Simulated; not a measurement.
# Elastic constants of ScPt: input and output

All numbers below come from DFT PBEsol, scalar-relativistic, plane waves, PAW.

Launched with:
```bash
dft run input.yaml --threads 1 --pin off --max-ram 3072MiB --backend cpu --events-out ev --progress --plain --runs-dir out
```

Input (bare energies are in eV):
```yaml
crystal:
  lattice:
    - [3.2602699467, 0.0, 0.0]
    - [0.0, 3.2602699467, 0.0]
    - [0.0, 0.0, 3.2602699467]
  atoms:
    - { symbol: Sc, position: [0.5, 0.5, 0.5] }
    - { symbol: Pt, position: [0.0, 0.0, 0.0] }
basis:
  ecutwfc: 420
kpoints:
  mp_grid: { grid: [14, 14, 14] }
hamiltonian:
  xc: pbesol
scf:
  occupations: { method: fermi_dirac, width: 0.15 }
output:
  forces: true
  stress: true
  eigenvalues: true
elastic:
  mode: relaxed_ion
  amplitude: 0.005
```

From the output:
```
--- Elastic constants: 2 strain directions × 4 members + reference (group order 48) ---
  dense FFT box of the reference and of every strained cell: 24×24×24
  strains applied: 11, 23; error gains: componentwise 1.00 (the most a stress slope's error grows in a printed constant), spectral 1.73 (1 for all six strains in a standard setting)
  C = ∂σ_k/∂η_j (tension-positive GPa; Voigt order 11 22 33 23 13 12):
       193.136    129.768    129.768     -0.000     -0.000     -0.000
       129.768    193.136    129.768     -0.000     -0.000     -0.000
       129.768    129.768    193.136     -0.000     -0.000     -0.000
        -0.000      0.000      0.000     58.632      0.000     -0.000
        -0.000     -0.000      0.000     -0.000     58.632     -0.000
         0.000     -0.000      0.000      0.000      0.000     58.632
  reference stress σ⁰ (GPa):     -0.002     -0.002     -0.002     -0.000     -0.000     -0.000
  C* (energy form; C + prestress term) asymmetry max|C*_kj − C*_jk| = 2.842e-14 GPa — a small one proves nothing (zero by symmetry where the batch's group is 432, −43m or m−3m); a large one is finite-difference/SCF noise where every solve ...
  moduli (Voigt/Reuss/Hill, GPa): K = 150.89/150.89/150.89   G = 47.85/43.75/45.80   E = 124.78   ν = 0.362
  mechanically stable: yes (min eigenvalue of sym C = 58.63 GPa)
  strain η (Voigt 11):  stress-route row diagonal C_11 = 193.14 GPa, energy-path curvature d²(F+E_count+ΔE)/dδ²/Ω₀ = 193.13 GPa
    cells at ±δ against ±2δ: C11 192.99 and 192.56 GPa, apart by 0.22 % of the column's largest entry
         δ    σ_11 (GPa) F (eV) n_scf n_hpsi n_pw
    -1.000e-2      -1.9571      -14497.6470749       8  101415    691   relax 0 steps, max|allowed force component| 7.89e-31 eV/Å
    -5.000e-3      -0.9747      -14497.6486588       5   88242    695   relax 0 steps, max|allowed force component| 5.32e-30 eV/Å
     5.000e-3       0.9552      -14497.6486683       5   86232    705   relax 0 steps, max|allowed force component| 1.18e-29 eV/Å
     1.000e-2       1.8941      -14497.6471255       7   92537    709   relax 0 steps, max|allowed force component| 2.17e-30 eV/Å
  strain η (Voigt 23):  stress-route row diagonal C_44 = 58.63 GPa, energy-path curvature d²(F+E_count+ΔE)/dδ²/Ω₀ = 58.63 GPa
    cells at ±δ against ±2δ: C44 58.63 and 58.64 GPa, apart by 0.01 % of the column's largest entry
         δ    σ_23 (GPa) F (eV) n_scf n_hpsi n_pw
    -1.000e-2      -0.5864      -14497.6485514       8  164821    699   relax 0 steps, max|allowed force component| 1.26e-29 eV/Å
    -5.000e-3      -0.2932      -14497.6490262       4  119969    699   relax 0 steps, max|allowed force component| 3.94e-31 eV/Å
     5.000e-3       0.2932      -14497.6490262       4  119169    699   relax 0 steps, max|allowed force component| 3.55e-30 eV/Å
     1.000e-2       0.5864      -14497.6485514       6  135301    699   relax 0 steps, max|allowed force component| 1.58e-30 eV/Å
```

It took 110 s on 1 thread of Arm Neoverse V1, with other jobs on the host, peak memory 0.57 GiB.

In a metal, frequencies and elastic constants depend on the k mesh and the smearing, soft modes and shear constants most. Spin–orbit coupling is left out, which can shift energies with elements as heavy as these.